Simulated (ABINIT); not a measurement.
Write the native input for ABINIT 10.8.3 (patched build) that does the following.

```yaml
Task: single point
Functional: LDA
Potentials_or_basis: JTH PAW LDA v2.0
Cutoff: 626 eV
k_mesh: 3 × 3 × 3
Occupations: fermi-dirac, width 0.05 eV
Spin: no spin polarisation
Fine-grid_cutoff: 1224.51 eV
```

CaF2 (Fluorite):

```xyz
3
Lattice="0.0000 2.7310 2.7310 2.7310 0.0000 2.7310 2.7310 2.7310 0.0000" Properties=species:S:1:pos:R:3 pbc="T T T"
Ca    0.0000    0.0000    0.0000
F     4.0965    4.0965    4.0965
F     1.3655    1.3655    1.3655
```

One way to write it, as run:

run.abi

```
pp_dirpath "./"
pseudos "Ca.LDA_PW-JTH.xml, F.LDA_PW-JTH.xml"

acell 7.2985328152 7.2985328152 7.2985328152
rprim
     0.0000000000     0.7071067812     0.7071067812
     0.7071067812     0.0000000000     0.7071067812
     0.7071067812     0.7071067812     0.0000000000
ntypat 2
znucl 20 9
natom 3
typat 1 2 2
xred
     0.0000000000     0.0000000000     0.0000000000
     0.7500000000     0.7500000000     0.7500000000
     0.2500000000     0.2500000000     0.2500000000

ecut 23.0
pawecutdg 45.0

kptopt 1
ngkpt 3 3 3
nshiftk 1
shiftk 0.0 0.0 0.0

ixc 7

nband 16
occopt 3
tsmear 0.05 eV

nstep 100
tolvrs 1.0e-9

iomode 3
prtwf 0
prtden 0
prteig 0
prtebands 0
enunit 1
```

Potentials or basis: JTH PAW LDA v2.0.

Run with:

```console
$ abinit run.abi > log 2>&1
```

It gave:

```
Pressure                                              : -6.7 GPa
Band gap on the k mesh                                : 7.07 eV, indirect (least direct gap 7.17 eV)
Valence electrons inside the program's atomic spheres : Ca 7.39; F 5.68
```

Caveat: the k mesh is coarse (spacing up to 0.66 Å⁻¹), so the values aren't converged; an odd mesh through Γ misses points on the zone boundary, where band edges often lie.

It took 3.1 s on 1 thread of Arm Neoverse V2, with other jobs on the host, peak memory 0.11 GiB.
